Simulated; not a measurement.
Crystal: GaGeTe.

```
CELL_PARAMETERS angstrom
2.03608 1.17553 12.00491
-2.03608 1.17553 12.00491
0.00000 -2.35107 12.00491
ATOMIC_POSITIONS crystal
Te 0.88637 0.88637 0.88637
Te 0.11363 0.11363 0.11363
Ge 0.67776 0.67776 0.67776
Ge 0.32224 0.32224 0.32224
Ga 0.74541 0.74541 0.74541
Ga 0.25459 0.25459 0.25459
```

The cell is a database's computed one.

Base run:

* Program: an electronic-structure code
* Functional: PBE0
* Potentials or basis: built-in PAW
* Cutoff: 420 eV (not typed: the program's choice for these potentials)
* k mesh: 6 × 6 × 6
* Occupations: fermi-dirac, width 0.05 eV
* Spin: no spin polarisation

Its results: band gap on the k mesh 1.52 eV, direct; pressure 0.0 GPa; largest force 0.071 eV/Å.

Question: The run is repeated on the same cell with these changes: functional from PBE0 to HSE06. What comes out?

Answer: Band gap on the k mesh 0.95 eV, direct; pressure 0.2 GPa; largest force 0.074 eV/Å.

Caveats: spin-orbit coupling is left out, which moves the levels of the heavy elements; the PAW data sets come from PBE, with cores solved anew for the run's functional, which leaves a small shift of forces and pressure; the thresholds are loose for stress.

Wall time of the runs with 6 atoms in the input: PBE0 single point, 2.1 min; HSE06 band structure, 11 min. They ran on one NVIDIA H100 GPU, with 2 threads of AMD EPYC 7R13 (Zen 3). Each time covers all that its run computed. The hosts were shared, and the program was a development build.
